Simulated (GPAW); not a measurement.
Crystal: Ge.

```
Ge
1.0
     1.39715   -2.60052    0.00000
     1.39715    2.60052    0.00000
     0.00000    0.00000    2.69823
Ge
1
Direct
  0.50000 0.50000 0.00000
```

This isn't the form of Ge at room conditions, which is diamond.

```yaml
Program: GPAW 26.7.0
Task: relaxation of cell and atoms
Functional: PBEsol
Potentials_or_basis: PAW data sets generated in the run's folder for this functional
Cutoff: 600 eV
Basis: pw
k_mesh: 11 × 11 × 10
Occupations: fermi-dirac, width 0.05 eV
Spin: no spin polarisation
```

At the start: pressure -4.2 GPa; volume 19.61 Å³/atom.

Q: How do energy, volume and symmetry change on relaxing?

A: Over 8 steps the energy falls by 21.9 meV/atom and the volume is 18.36 Å³/atom (-6.4 %); space group Cmmm (No. 65, to 0.05 Å).

The path:
```csv
step,energy change (eV),largest force (eV/Å),pressure (GPa),volume (Å³)
1,0.0000,0.0000,-4.24,19.61
2,-0.0108,0.0000,-2.89,19.18
3,-0.0201,0.0000,0.58,18.26
4,-0.0207,0.0000,0.33,18.31
5,-0.0217,0.0000,-0.09,18.39
6,-0.0218,0.0000,-0.02,18.37
7,-0.0219,0.0000,0.04,18.36
8,-0.0219,0.0000,0.02,18.36
```

Final structure:
```cif
data_structure
_symmetry_space_group_name_H-M 'P 1'
_symmetry_Int_Tables_number 1
_cell_length_a 2.8294
_cell_length_b 2.8294
_cell_length_c 2.6713
_cell_angle_alpha 90.000
_cell_angle_beta 90.000
_cell_angle_gamma 120.848
_cell_volume 18.36
loop_
_atom_site_label
_atom_site_type_symbol
_atom_site_fract_x
_atom_site_fract_y
_atom_site_fract_z
_atom_site_occupancy
Ge1 Ge 0.50000 0.50000 0.00000 1
```

Caveat: the real-space grid changes only in steps as the cell moves.

Timing: the PBEsol cell relaxation behind this needed 2.2 min (wall time) on one thread of Arm Neoverse V1. The host was shared, so the time is rough.
